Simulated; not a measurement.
## Tl6SCl4: field gradients at two levels of theory

Cell: a computed structure from the Materials Project (it need not be an observed phase), taken as it stands.

Space group P4/mnc (No. 128); a = 8.5128, c = 9.2712 Å.

| site | Wyckoff | site symmetry | x | y | z |
| --- | --- | --- | --- | --- | --- |
| Tl1 | 8h | m.. | 0.6758 | 0.8889 | 0.5000 |
| Tl9 | 4e | 4.. | 0.0000 | 0.0000 | 0.8057 |
| S | 2b | 4/m.. | 0.0000 | 0.0000 | 0.5000 |
| Cl | 8g | ..2 | 0.1722 | 0.3278 | 0.7500 |

One atom of each set is listed.

First run. Level of theory: DFT, PBE, plane waves and PAW, scalar-relativistic, 420 eV cutoff, Γ-centred 4×4×3 k-points, Fermi–Dirac smearing 0.02 eV.

```
site  V_zz (10²¹ V/m²)     η
 Tl1             -21.5  0.03
 Tl9             -26.1  0.00
   S              0.73  0.00
  Cl              1.11  0.80
```

Second run. The same atoms and settings, except that the functional is r2SCAN and the cutoff is 500 eV.

Q: What does the second run give?

A: 

```
site   V_zz     η  change of V_zz
 Tl1  -22.0  0.04           -0.56
 Tl9  -27.0  0.00           -0.91
   S   0.74  0.00           +0.01
  Cl   0.98  0.74           -0.13
```

The largest change of V_zz is on Tl9, from -26.1 to -27.0. In per cent, |V_zz| changes by +3 on Tl, +1 on S, -12 on Cl (all sites that start above 0.5).

Spin–orbit coupling is left out, which by the program's warning shifts gradients at and beside Tl by some per cent, and by up to a factor of two.

Run times: of two timed runs behind this (inputs of 22 atoms), the shorter needed 77 s of wall time and the longer 2.8 min, on one thread of Arm Neoverse V2. Launch command: `dft run input.yaml --threads 1 --pin off --max-ram 2560MiB --backend cpu --events-out ev --progress --plain --runs-dir out`. The hosts were shared, so the times are rough. The program was a development build.
